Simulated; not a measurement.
# VCu3Se4: the band gap up the ladder of functionals

An exercise on one series of results from a longer session: the logs are not shown, and one member is left open.

Code: an electronic-structure code. PAW datasets, plane waves. Spin-unpolarised throughout; all numbers are computed.

## Starting point

The cell was relaxed beforehand with r2SCAN.

The symmetry is P-43m (No. 215, cubic); conventional cell a = 5.581 Å, 21.73 Å³ an atom. Near V stand 4 Se at 2.35 Å; near Cu stand 4 Se at 2.39 Å; near Se stand 1 V at 2.35 Å and 3 Cu at 2.39 Å.

Coordinates:

```cif
data_structure
_symmetry_space_group_name_H-M 'P-43m'
_symmetry_Int_Tables_number 215
_cell_length_a 5.5807
_cell_length_b 5.5807
_cell_length_c 5.5807
_cell_angle_alpha 90.000
_cell_angle_beta 90.000
_cell_angle_gamma 90.000
_cell_volume 173.81
loop_
_atom_site_label
_atom_site_type_symbol
_atom_site_symmetry_multiplicity
_atom_site_Wyckoff_symbol
_atom_site_fract_x
_atom_site_fract_y
_atom_site_fract_z
_atom_site_occupancy
V1 V 1 a 0.00000 0.00000 0.00000 1
Cu1 Cu 3 d 0.00000 0.50000 0.00000 1
Se1 Se 4 e 0.24283 0.24283 0.24283 1
```

The first run:

input.yaml

```yaml
crystal:
  lattice:
    - [5.5806903044, 0.0, 0.0]
    - [0.0, 5.5806903044, 0.0]
    - [0.0, 0.0, 5.5806903044]
  atoms:
    - { symbol: V, position: [0.0, 0.0, 0.0] }
    - { symbol: Cu, position: [0.0, 0.5, 0.0] }
    - { symbol: Cu, position: [0.0, 0.0, 0.5] }
    - { symbol: Cu, position: [0.5, 0.0, 0.0] }
    - { symbol: Se, position: [0.2428253393, 0.2428253393, 0.2428253393] }
    - { symbol: Se, position: [0.7571746607, 0.7571746607, 0.2428253393] }
    - { symbol: Se, position: [0.2428253393, 0.7571746607, 0.7571746607] }
    - { symbol: Se, position: [0.7571746607, 0.2428253393, 0.7571746607] }
kpoints:
  mp_grid: { grid: [6, 6, 6] }
  band_path:
    path:
      - [[0.0, 0.0, 0.0], [-2.46722554893e-50, 0.5, -3.451060423221e-35], [0.5, 0.5, 7.764885952247e-35], [0.0, 0.0, 0.0], [0.5, 0.5, 0.5], [-2.46722554893e-50, 0.5, -3.451060423221e-35]]
      - [[0.5, 0.5, 0.5], [0.5, 0.5, 7.764885952247e-35]]
    npoints: 10
hamiltonian:
  xc: pbe
scf:
  occupations: { method: fermi_dirac, width: 0.02 }
  n_extra_bands: 6
output:
  forces: true
  stress: true
  eigenvalues: true
```

On the command line:

```sh
$ dft run input.yaml --threads 4 --pin off --max-ram 5529MiB --backend cpu --events-out ev --progress --plain --runs-dir out
```

Among the steps run: Band structure with PBE; Single point with r2SCAN; HSE06; PBE+SOC; PBE0 at the same geometry.

One of the session's tables, all rows but one given; the rest of the session is left out.

| level | gap (eV) |
| --- | --- |
| PBE | ? |
| r2SCAN | 0.99 |
| HSE06 | 1.73 |
| PBE+SOC | 0.82 |
| PBE0 | 2.44 |

Q: Estimate the row for PBE from the others.

The run gave: gap (eV): 0.84. In the column «gap (eV)» it lies between PBE+SOC (0.82) and r2SCAN (0.99).

Meshes: PBE 6×6×6, r2SCAN 6×6×6, HSE06 4×4×4, PBE+SOC 6×6×6, PBE0 4×4×4

PBE reaches 49 % of the HSE06 value, and r2SCAN 57 %. PBE0 lies 0.71 eV above HSE06, which differs from it by screening the long-range exchange.

Limits of these values: Warnings in the runs' records: stress exchange threshold loose, stress scf threshold loose.

Cost: 5 timed runs behind this (inputs of 8 atoms) took 23 s to 4 min of wall time each (median 2.1 min), on 4 threads of Arm Neoverse V1. For example: PBE band structure, 23 s; r2SCAN single point, 25 s; HSE06 single point, 4 min; PBE0 single point, 4 min. Each time covers all that its run computed. The hosts were shared, so the times are rough. The program was a development build.
